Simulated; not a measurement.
# LaTe (Fm-3m): a series of runs

One crystal, LaTe, is run at these levels: PBEsol+U; tasks: relaxation of cell and atoms.

Program: an electronic-structure code. These are calculated values, not measurements. Logs are shortened: lines on timing, memory, paths and dates and some standing lists are left out, and cuts for length are marked.

**1. The structure**

The structure is cubic, space group Fm-3m (No. 225). The conventional cell has a = 6.436 Å, b = 6.436 Å, c = 6.436 Å, α = 90.00°, β = 90.00°, γ = 90.00°. Around La (site symmetry m-3m) lie 6 Te at 3.22 Å. Te (site symmetry m-3m) is surrounded by 6 La at 3.22 Å.

**2. Relaxation of cell and atoms, PBEsol+U**

Contents of input.yaml:

```yaml
crystal:
  lattice:
    - [0.0, 3.218, 3.218]
    - [3.218, 0.0, 3.218]
    - [3.218, 3.218, 0.0]
  atoms:
    - { symbol: La, position: [0.0, 0.0, 0.0] }
    - { symbol: Te, position: [0.5, 0.5, 0.5] }
hamiltonian:
  xc: pbesol
  pseudopotentials: { kind: paw }
  hubbard: { sites: [{ species: La, l: f, u_eff: 4.0 }] }
kpoints:
  mp_grid: { grid: [7, 7, 7] }
scf:
  occupations: { method: fermi_dirac, width: 0.05 }
output:
  forces: true
  stress: true
  eigenvalues: true
relax:
  f_tol: 0.01
  max_steps: 40
  cell: { stress_tol: 0.05 }
```

Potentials or basis: built-in PAW.

Started as:

```
dft run input.yaml --threads 2 --pin off --max-ram 5632MiB --backend cpu --events-out ev --progress --plain --runs-dir out
```

Output:

```text
Warning: RAYON_NUM_THREADS=2 ignored (pool sized by the plan → 2); use --threads N
La: projections on atomic orbitals take those of the free atom [Kr 4d10] 4f0 5s2 5p6 5d1 6s2, of charge +0.00 (hamiltonian.pseudopotentials.projection_atoms); the dataset's partial waves leave at most 1.9e-5 of an orbital's norm unspanned inside its sphere
Te: projections on atomic orbitals take those of the free atom [Kr] 4d10 5s2 5p4, of charge +0.00 (hamiltonian.pseudopotentials.projection_atoms); the dataset's partial waves leave at most 7.8e-6 of an orbital's norm unspanned inside its sphere
Engine: dft, x86_64-unknown-linux-gnu
Pseudopotentials: kind: paw
Pseudopotential: La, paw, valence charge 11, recommended cutoff 420 eV (normal), La.paw
Pseudopotential: Te, paw, valence charge 16, recommended cutoff 420 eV (normal), Te.paw
Functional definition: PBEsol
  exchange = pbesol_x
  correlation = pbesol_c
Crystal: 2 atoms, lattice volume = 66.648 Å³
Basis set: ecut = 420 eV, 1291 PW (Γ), exchange–correlation on 64×64×64 points (8 copies of the dense FFT grid, shifted against one another)
Bands: 18, of which v1, the nominal top of the filled ones, is band 14 counted from 1 (13 counted from 0)
Symmetry: 48 space group operations
Space group: Fm-3m (ITA 225), of the structure as read, at distance tolerance 4.1e-5 Å
k-points: 20 of 343
Non-local potential: La, projectors of the file, l = 0: 3, l = 1: 2, l = 2: 2, l = 3: 3
Non-local potential: Te, projectors of the file, l = 0: 2, l = 1: 2, l = 2: 2, l = 3: 2
PAW form: soft (Blöchl's): semilocal exchange-correlation on the pseudo side does not see the compensation charge
PAW frozen core: La, regenerated for the run's functional, and the local potential with it (the file was generated under x = pbe(κ = 0.804, μ = 0.2195149727645171), c = pbe(β = 0.06672455060314922))
PAW frozen core: Te, regenerated for the run's functional, and the local potential with it (the file was generated under x = pbe(κ = 0.804, μ = 0.2195149727645171), c = pbe(β = 0.06672455060314922))
PAW one-centre angular grid: La, 590 points (default); XC on 64 Gauss nodes
PAW one-centre angular grid: Te, 590 points (default); XC on 64 Gauss nodes
Initial density: superposition of atomic densities (chi_scale 0.1, normalization cell, long waves kept (reshape's long-wave potential 0.00 eV rms))
Initial wavefunctions: pseudopotential atomic-orbital guess
Functional: x = pbesol(κ = 0.804, μ = 0.12345679012345678), c = pbesol(β = 0.046)
SCF iter   1: F=—  HF=-13066.208712 eV  |F-HF|=—  |Δ(HF+E_count)|=         —  Δρ=3.28e-2  dr2=1.44e0  ethr=3.10e-3  ⟨swp⟩=5.8  Hψ=3528  notcnv=0
automatic band count: the SCF goes on with 22 bands, as 18 were too few: the levels above may hold too much charge
preconditioner: auto → Kerker (q_TF=auto, 2.347 Å⁻¹)  [metal: Δε(μ)=0.109 eV  Ē_g=6.530 eV  σ=0.050 eV  W_gap=0.47  n_scr=14 (ndim 8)  ℏωp=13.6 eV  f_vac=0.000  D(μ)=1.39/eV (n_scr^D=8)]
SCF iter   2: F=—  HF=-13065.816119 eV  |F-HF|=—  |Δ(HF+E_count)|=   3.93e-1  Δρ=1.70e-2  dr2=3.58e-1  ethr=3.10e-3  ⟨swp⟩=3.3  Hψ=977  notcnv=0  defer=39
SCF iter   3: F=—  HF=-13065.689048 eV  |F-HF|=—  |Δ(HF+E_count)|=   1.27e-1  Δρ=3.64e-3  dr2=1.33e-2  ethr=1.33e-3  ⟨swp⟩=2.9  Hψ=638  notcnv=0  defer=43
SCF iter   4: F=—  HF=-13065.684109 eV  |F-HF|=—  |Δ(HF+E_count)|=   4.94e-3  Δρ=8.94e-4  dr2=8.39e-4  ethr=4.94e-5  ⟨swp⟩=2.0  Hψ=721  notcnv=0  defer=44
SCF iter   5: F=—  HF=-13065.683989 eV  |F-HF|=—  |Δ(HF+E_count)|=   1.21e-4  Δρ=2.31e-4  dr2=5.49e-5  ethr=3.11e-6  ⟨swp⟩=2.1  Hψ=531  notcnv=0  defer=44
SCF iter   6: F=—  HF=-13065.683986 eV  |F-HF|=—  |Δ(HF+E_count)|=   2.22e-6  Δρ=4.49e-5  dr2=1.73e-6  ethr=2.03e-7  ⟨swp⟩=2.3  Hψ=520  notcnv=0  defer=44
SCF iter   7: F=-13065.683987 eV  HF=-13065.683987 eV  |F-HF|=3.51e-8  |Δ(HF+E_count)|=   3.04e-7  Δρ=9.60e-6  dr2=5.95e-8  ethr=3.70e-10  ⟨swp⟩=8.8  Hψ=2490  notcnv=0
SCF 1 converged in 7 iterations: F = -13065.683987 eV  dr2 = 5.95e-8
relax step   1: F+E_penalty+E_count = -13065.68398669 eV  Δ(F+E_penalty+E_count) = +0.000e0 eV  max|allowed force component| = 2.107e-29 eV/Å  Δτ_max = 0.0000 Å  P = -0.614 GPa  Ω = 66.648 Å³  (7 SCF iters, dr2 threshold 1.00e-7 eV, accepted)
Crystal: 2 atoms, lattice volume = 65.436 Å³
Basis set: ecut = 420 eV, 1243 PW (Γ), exchange–correlation on 64×64×64 points (8 copies of the dense FFT grid, shifted against one another)
Bands: 22, of which v1, the nominal top of the filled ones, is band 14 counted from 1 (13 counted from 0)
Initial density: handed on by an earlier stage of this run
Initial wavefunctions: those handed on with the density
iter 1 solved again at ethr=1.69e-6 eV; its pass at ethr=3.10e-3 eV (dr2=4.57e-4 eV) is discarded
SCF iter   1: F=—  HF=-13065.684809 eV  |F-HF|=—  |Δ(HF+E_count)|=         —  Δρ=6.55e-4  dr2=6.07e-4  ethr=1.69e-6  ⟨swp⟩=3.0  Hψ=2751  notcnv=0
preconditioner: auto → Kerker (q_TF=auto, 2.354 Å⁻¹)  [metal: Δε(μ)=0.096 eV  Ē_g=7.516 eV  σ=0.050 eV  W_gap=0.41  n_scr=14 (ndim 8)  ℏωp=13.8 eV  f_vac=0.000  D(μ)=1.25/eV (n_scr^D=8)]
SCF iter   2: F=—  HF=-13065.684655 eV  |F-HF|=—  |Δ(HF+E_count)|=   1.54e-4  Δρ=3.77e-4  dr2=1.89e-4  ethr=1.69e-6  ⟨swp⟩=2.0  Hψ=503  notcnv=0
SCF iter   3: F=—  HF=-13065.684592 eV  |F-HF|=—  |Δ(HF+E_count)|=   6.36e-5  Δρ=7.49e-5  dr2=5.13e-6  ethr=7.01e-7  ⟨swp⟩=2.0  Hψ=533  notcnv=0
SCF iter   4: F=—  HF=-13065.684591 eV  |F-HF|=—  |Δ(HF+E_count)|=   7.51e-7  Δρ=2.63e-5  dr2=7.86e-7  ethr=1.90e-8  ⟨swp⟩=2.9  Hψ=716  notcnv=0
SCF iter   5: F=-13065.684591 eV  HF=-13065.684591 eV  |F-HF|=8.55e-9  |Δ(HF+E_count)|=   8.87e-8  Δρ=6.34e-6  dr2=4.69e-8  ethr=7.41e-10  ⟨swp⟩=6.2  Hψ=1947  notcnv=0
SCF 2 converged in 5 iterations: F = -13065.684591 eV  dr2 = 4.69e-8
relax step   2: F+E_penalty+E_count = -13065.68459077 eV  Δ(F+E_penalty+E_count) = -6.041e-4 eV  max|allowed force component| = 9.762e-30 eV/Å  Δτ_max = 0.0000 Å  P = +0.503 GPa  Ω = 65.436 Å³  energy of the carried Pulay correction = +1.107e-4 eV  (5 SCF iters, dr2 threshold 2.00e-7 eV, accepted)
Crystal: 2 atoms, lattice volume = 65.976 Å³
iter 1 solved again at ethr=3.80e-7 eV; its pass at ethr=3.10e-3 eV (dr2=1.02e-4 eV) is discarded
SCF iter   1: F=—  HF=-13065.685411 eV  |F-HF|=—  |Δ(HF+E_count)|=         —  Δρ=2.92e-4  dr2=1.22e-4  ethr=3.80e-7  ⟨swp⟩=2.9  Hψ=2681  notcnv=0
preconditioner: auto → Kerker (q_TF=auto, 2.351 Å⁻¹)  [metal: Δε(μ)=0.099 eV  Ē_g=7.508 eV  σ=0.050 eV  W_gap=0.42  n_scr=14 (ndim 8)  ℏωp=13.7 eV  f_vac=0.000  D(μ)=1.26/eV (n_scr^D=8)]
SCF iter   2: F=—  HF=-13065.685380 eV  |F-HF|=—  |Δ(HF+E_count)|=   3.12e-5  Δρ=1.69e-4  dr2=3.86e-5  ethr=3.80e-7  ⟨swp⟩=2.0  Hψ=494  notcnv=0
SCF iter   3: F=—  HF=-13065.685367 eV  |F-HF|=—  |Δ(HF+E_count)|=   1.31e-5  Δρ=3.02e-5  dr2=7.98e-7  ethr=1.43e-7  ⟨swp⟩=2.0  Hψ=533  notcnv=0
SCF iter   4: F=-13065.685367 eV  HF=-13065.685367 eV  |F-HF|=2.93e-8  |Δ(HF+E_count)|=   8.52e-8  Δρ=1.05e-5  dr2=1.25e-7  ethr=7.41e-10  ⟨swp⟩=7.0  Hψ=2081  notcnv=0
SCF 3 converged in 4 iterations: F = -13065.685367 eV  dr2 = 1.25e-7
relax step   3: F+E_penalty+E_count = -13065.68536661 eV  Δ(F+E_penalty+E_count) = -7.758e-4 eV  max|allowed force component| = 4.023e-29 eV/Å  Δτ_max = 0.0000 Å  P = -0.009 GPa  Ω = 65.976 Å³  energy of the carried Pulay correction = +6.114e-5 eV  (4 SCF iters, dr2 threshold 2.00e-7 eV, accepted)
Initial wavefunctions: pseudopotential atomic-orbital guess (no wavefunctions were taken with the density)
iter 1 solved again at ethr=1.48e-7 eV; its pass at ethr=3.10e-3 eV (dr2=4.01e-5 eV) is discarded
SCF iter   1: F=—  HF=-13065.685309 eV  |F-HF|=—  |Δ(HF+E_count)|=         —  Δρ=1.25e-5  dr2=1.30e-7  ethr=1.48e-7  ⟨swp⟩=3.2  Hψ=3235  notcnv=0
preconditioner: auto → Kerker (q_TF=auto, 2.351 Å⁻¹)  [metal: Δε(μ)=0.098 eV  Ē_g=7.501 eV  σ=0.050 eV  W_gap=0.42  n_scr=14 (ndim 8)  ℏωp=13.7 eV  f_vac=0.000  D(μ)=1.26/eV (n_scr^D=8)]
SCF iter   2: F=—  HF=-13065.685310 eV  |F-HF|=—  |Δ(HF+E_count)|=   2.91e-7  Δρ=8.53e-6  dr2=7.01e-8  ethr=4.83e-10  ⟨swp⟩=2.4  Hψ=742  notcnv=0
SCF iter   3: F=—  HF=-13065.685310 eV  |F-HF|=—  |Δ(HF+E_count)|=   6.27e-9  Δρ=2.91e-6  dr2=2.06e-9  ethr=2.60e-10  ⟨swp⟩=3.0  Hψ=722  notcnv=0
SCF iter   4: F=—  HF=-13065.685310 eV  |F-HF|=—  |Δ(HF+E_count)|=  8.99e-10  Δρ=8.30e-7  dr2=5.23e-10  ethr=7.62e-12  ⟨swp⟩=2.0  Hψ=661  notcnv=0
SCF iter   5: F=—  HF=-13065.685310 eV  |F-HF|=—  |Δ(HF+E_count)|=  3.64e-12  Δρ=2.07e-7  dr2=3.39e-11  ethr=1.94e-12  ⟨swp⟩=2.0  Hψ=515  notcnv=0
SCF iter   6: F=-13065.685310 eV  HF=-13065.685310 eV  |F-HF|=3.64e-12  |Δ(HF+E_count)|=  1.09e-11  Δρ=9.54e-8  dr2=3.30e-12  ethr=1.00e-12  ⟨swp⟩=6.0  Hψ=1827  notcnv=0
SCF 4 converged in 6 iterations: F = -13065.685310 eV  dr2 = 3.30e-12
relax step   4: F+E_penalty+E_count = -13065.68530969 eV  Δ(F+E_penalty+E_count) = +5.692e-5 eV  max|allowed force component| = 5.259e-29 eV/Å  Δτ_max = 0.0000 Å  P = -0.009 GPa  Ω = 65.976 Å³  stress off target by 8.90e-3 GPa  SCF on the basis re-selected at this cell (its energy is not comparable with the rows above)  (6 SCF iters)
basis re-selected at this cell: Δ(F+E_penalty+E_count) = +5.692e-5 eV, ΔP = +0.000 GPa vs the last step (what re-selecting the basis moved, of the pressure what is left beyond the Pulay correction that the steps carried, after the strain that the cell walked since its last selection, with what the two solves' SCF thresholds leave and, on support functions, any second-order correction that the steps lacked; it is no measure of the basis error at this ecutwfc). This SCF's stress stands 8.90e-3 GPa from its target on what of the cell is left free (relax.cell.stress_tol is 5.00e-2 GPa) and its largest allowed force component is 5.26e-29 eV/Å (relax.f_tol is 1.00e-2 eV/Å): within both
SCF converged after 6 iterations
Free energy (F): -13065.685310 eV
Harris-Foulkes:  -13065.685310 eV  (|F-HF|=3.64e-12)
Internal energy: -13065.674691 eV  (E = F + TS)
E sigma→0 (E₀):  -13065.680001 eV
Entropy (-TS):   -0.010618 eV (-5.309 meV/atom)
Fermi energy:    11.722234 eV
--- Per-component energies (eV) ---
  E_band       = -279.437255
  E_kinetic    = 374.841397
  E_local      = -1620.604189  (includes V_loc(G=0)·N_el)
  E_nonlocal   = -212.149412
  E_hartree    = 938.537853
  E_xc         = -263.172785
  E_vxc        = -253.367495  (∫ρ·V_xc dr)
  E_hubbard    = 0.199224  (on-site DFT+U / exact-exchange correction)
  E_vhub       = 0.197492  (the Hubbard potential's part of the band-sum identity)
  E_paw        = -9913.136811  (= ΣΔE_a)
  E_vpaw       = -445.430550  (= ΣTr[D̂ρ^β])
  E_aug_tail   = -0.000171  (compensation charges beyond the density's cutoff)
  E_ewald      = -2370.734121
  E_core_change = 0.544325  (= ΣΔE_core)
  E_smearing   = -0.010618  (= −TS)
  E_closure    = 0.000000  (closes the sum)
  Σ components = -13065.685310   (vs F -13065.685310, Δ=0.00e0)
--- Forces (eV/Å), atoms counted from 1 ---
  atom   1  La    -0.00000000    -0.00000000     0.00000000
  atom   2  Te     0.00000000    -0.00000000    -0.00000000
  max |Σ_I F_I| component: 9.68e-29 eV/Å
--- Stress (GPa, compression-positive) ---
       -0.008896      -0.000000      -0.000000
       -0.000000      -0.008896      -0.000000
       -0.000000      -0.000000      -0.008896
  P = ⅓ Tr σ = -0.0089 GPa (-0.089 kbar)
--- Band table (eV; the first three rows and the last of 20) ---
  k-point 0: bands = ["-25.7870", "-25.7870", "-25.7628", "-25.7628", "-25.7628", "-22.1633", "-5.7401", "-5.7401", "-5.7401", "-0.7989", "9.4247", "9.4247", "9.4247", "11.4476", "11.4476", "11.4476", "12.1126", "12.1126", "13.1011", "14.0315", "14.4692", "14.4692"]
  k-point 1: bands = ["-25.7871", "-25.7871", "-25.7628", "-25.7627", "-25.7627", "-22.1590", "-5.8402", "-5.7423", "-5.7423", "-0.5926", "8.5123", "8.8750", "8.8750", "11.6408", "11.7392", "11.7392", "12.8981", "12.8981", "13.9820", "14.1783", "14.4614", "14.4614"]
  k-point 2: bands = ["-25.7871", "-25.7871", "-25.7626", "-25.7624", "-25.7624", "-22.1494", "-6.0460", "-5.7470", "-5.7470", "-0.1212", "7.1966", "8.1137", "8.1137", "12.0408", "12.4641", "12.4641", "14.0199", "14.0199", "14.3594", "14.4149", "14.4149", "14.4770"]
  k-point 19: bands = ["-25.7896", "-25.7869", "-25.7625", "-25.7622", "-25.7618", "-22.1293", "-5.9852", "-5.9578", "-5.8466", "-0.1186", "7.4171", "7.9808", "8.0646", "11.9123", "12.7871", "13.9865", "14.1278", "14.1537", "14.3110", "14.4501", "14.5322", "14.5367"]
Occupation matrices written to <dir>
--- Relaxed structure (3 steps of the walk, 3 accepted, 1 SCFs on fresh bases) ---
  F+E_penalty+E_count = -13065.68530969 eV   max|allowed force component| = 5.259e-29 eV/Å   (the final SCF, on the basis selected at the relaxed cell)
  cell:  # Å, volume = 65.9762 Å³
    - [5.095372032895589e-34, 3.207148813627214, 3.207148813627214]
    - [3.207148813627214, -7.260905146876216e-34, 3.207148813627214]
    - [3.207148813627214, 3.207148813627214, -5.98706213865232e-34]
  atoms:
    - { symbol: La, position: [5.2991002846424816e-36, -3.7405413773972156e-36, -5.6108120661092534e-36] }
    - { symbol: Te, position: [0.49999999999999994, 0.49999999999999994, 0.49999999999999994] }
```

It took 5.6 s on 2 threads of AMD EPYC 7R13 (Zen 3), shared host; peak memory 0.43 GiB.

What came out:

```yaml
Free_energy: -13065.6853 eV
Relaxed_volume: 32.99 Å³/atom
Relaxed_cell: a = 4.536 Å, b = 4.536 Å, c = 4.536 Å, α = 60.00°, β = 60.00°, γ = 60.00°
Space_group_after_relaxing_to_0.05_Å: Fm-3m (No. 225)
Energy_gained_by_relaxing: 0.7 meV/atom
Ionic_steps: 4
Pressure_after_relaxing: 0.0 GPa
Band_gap_on_the_k_mesh: none (metal or under the smearing width)
```

The path:
```
step  energy change (eV)  largest force (eV/Å)  volume (Å³)
   1              0.0000                0.0000        66.65
   2             -0.0006                0.0000        65.44
   3             -0.0014                0.0000        65.98
   4             -0.0013                0.0000        65.98
```

Final structure:
```
CELL_PARAMETERS angstrom
0.00000 3.20715 3.20715
3.20715 0.00000 3.20715
3.20715 3.20715 0.00000
ATOMIC_POSITIONS crystal
La 0.00000 0.00000 0.00000
Te 0.50000 0.50000 0.50000
```

Eigenvalues of the final occupation matrices:
```csv
site,spin,trace,eigenvalues
site 1,1,0.05,0.00 0.01 0.01 0.01 0.01 0.01 0.01
```

Caveat: the magnetic or orbital state may not be the lowest; the plane-wave basis is chosen anew once the cell has moved, so the energies of steps on either side of that aren't comparable; U without spin polarisation on a metal has little footing; the PAW data sets come from PBE, with cores solved anew for the run's functional, which leaves a small shift of forces and pressure; the U is typed as a test and isn't derived for this compound. The run has no spin-orbit coupling, so splittings on La, Te are missing.

**3. Relaxation of cell and atoms, PBEsol+U**

Edit input.yaml of step 2 so:

```diff
@@ -11,3 +11,3 @@
   pseudopotentials: { kind: paw }
-  hubbard: { sites: [{ species: La, l: f, u_eff: 4.0 }] }
+  hubbard: { sites: [{ species: La, l: f, u_eff: 5.0 }] }
 kpoints:
```

Potentials or basis: built-in PAW.

Started as:

```
dft run input.yaml --threads 2 --pin off --max-ram 5632MiB --backend cpu --events-out ev --progress --plain --runs-dir out
```

Run time: 4.9 s. Hardware: 2 threads of AMD EPYC 7R13 (Zen 3), shared host; peak memory 0.45 GiB.

The run converged. Its results:

- Free energy: -13065.6398 eV
- Relaxed volume: 33.08 Å³/atom
- Relaxed cell: a = 4.540 Å, b = 4.540 Å, c = 4.540 Å, α = 60.00°, β = 60.00°, γ = 60.00°
- Space group after relaxing (to 0.05 Å): Fm-3m (No. 225)
- Energy gained by relaxing: 0.3 meV/atom
- Ionic steps: 4
- Pressure after relaxing: 0.0 GPa
- Band gap on the k mesh: none (metal or under the smearing width)

The path:
```csv
step,energy change (eV),largest force (eV/Å),volume (Å³)
1,0.0000,0.0000,66.65
2,-0.0003,0.0000,65.78
3,-0.0007,0.0000,66.16
4,-0.0007,0.0000,66.16
```

Final structure:
```yaml
crystal:
  lattice:
    - [0.00000, 3.21017, 3.21017]
    - [3.21017, 0.00000, 3.21017]
    - [3.21017, 3.21017, 0.00000]
  atoms:
    - { symbol: La, position: [0.00000, 0.00000, 0.00000] }
    - { symbol: Te, position: [0.50000, 0.50000, 0.50000] }
```

Levels at points of the mesh, in eV from the Fermi level:
```tsv
k point	band 11	band 12	band 13	band 14	band 15	band 16	band 17	band 18
(0.00, 0.00, 0.00)	-2.28	-2.28	-2.28	-0.29	-0.29	-0.29	0.37	0.37
```

Eigenvalues of the final occupation matrices:
```csv
site,spin,trace,eigenvalues
site 1,1,0.04,0.00 0.00 0.00 0.00 0.01 0.01 0.01
```

Caveat: the magnetic or orbital state may not be the lowest; the plane-wave basis is chosen anew once the cell has moved, so the energies of steps on either side of that aren't comparable; U without spin polarisation on a metal has little footing; the PAW data sets come from PBE, with cores solved anew for the run's functional, which leaves a small shift of forces and pressure; the U is typed as a test and isn't derived for this compound. Spin-orbit coupling is left out, which matters for the levels of La, Te.

**4. Relaxation of cell and atoms, PBEsol+U**

Edit input.yaml of step 3 so:

```diff
@@ -11,3 +11,3 @@
   pseudopotentials: { kind: paw }
-  hubbard: { sites: [{ species: La, l: f, u_eff: 5.0 }] }
+  hubbard: { sites: [{ species: La, l: f, u_eff: 6.0 }] }
 kpoints:
@@ -20,2 +20,6 @@
   eigenvalues: true
+  write_density: true
+  write_potential: true
+  elf: true
+  volumetric_format: npy
 relax:
```

Started as:

```
dft run input.yaml --threads 2 --pin off --max-ram 5632MiB --backend cpu --events-out ev --progress --plain --runs-dir out
```

It took 5.7 s on 2 threads of AMD EPYC 7R13 (Zen 3), shared host; peak memory 0.44 GiB.

Results (log left out):

* Free energy: -13065.6017 eV
* Relaxed volume: 33.17 Å³/atom
* Relaxed cell: a = 4.544 Å, b = 4.544 Å, c = 4.544 Å, α = 60.00°, β = 60.00°, γ = 60.00°
* Space group after relaxing (to 0.05 Å): Fm-3m (No. 225)
* Energy gained by relaxing: 0.1 meV/atom
* Ionic steps: 4
* Pressure after relaxing: 0.0 GPa
* Band gap on the k mesh: none (metal or under the smearing width)

Step by step:
| step | energy change (eV) | largest force (eV/Å) | volume (Å³) |
| --- | --- | --- | --- |
| 1 | 0.0000 | 0.0000 | 66.65 |
| 2 | -0.0002 | 0.0000 | 66.09 |
| 3 | -0.0003 | 0.0000 | 66.34 |
| 4 | -0.0003 | 0.0000 | 66.34 |

Final structure:
```xyz
2
Lattice="0.0000 3.2130 3.2130 3.2130 0.0000 3.2130 3.2130 3.2130 0.0000" Properties=species:S:1:pos:R:3 pbc="T T T"
La    0.0000    0.0000    0.0000
Te    3.2130    3.2130    3.2130
```

Levels at points of the mesh, in eV from the Fermi level:
```csv
k point,band 12,band 13,band 14,band 15,band 16,band 17
"(0.00, 0.00, 0.00)",-2.26,-2.26,-0.30,-0.30,-0.30,0.35
```

Eigenvalues of the final occupation matrices:
```csv
site,spin,trace,eigenvalues
site 1,1,0.04,0.00 0.00 0.00 0.00 0.01 0.01 0.01
```

Caveat: the magnetic or orbital state may not be the lowest; the plane-wave basis is chosen anew once the cell has moved, so the energies of steps on either side of that aren't comparable; U without spin polarisation on a metal has little footing; the PAW data sets come from PBE, with cores solved anew for the run's functional, which leaves a small shift of forces and pressure; the U is typed as a test and isn't derived for this compound. The run has no spin-orbit coupling, so splittings on La, Te are missing.

(Continued in part 2 of 2.)
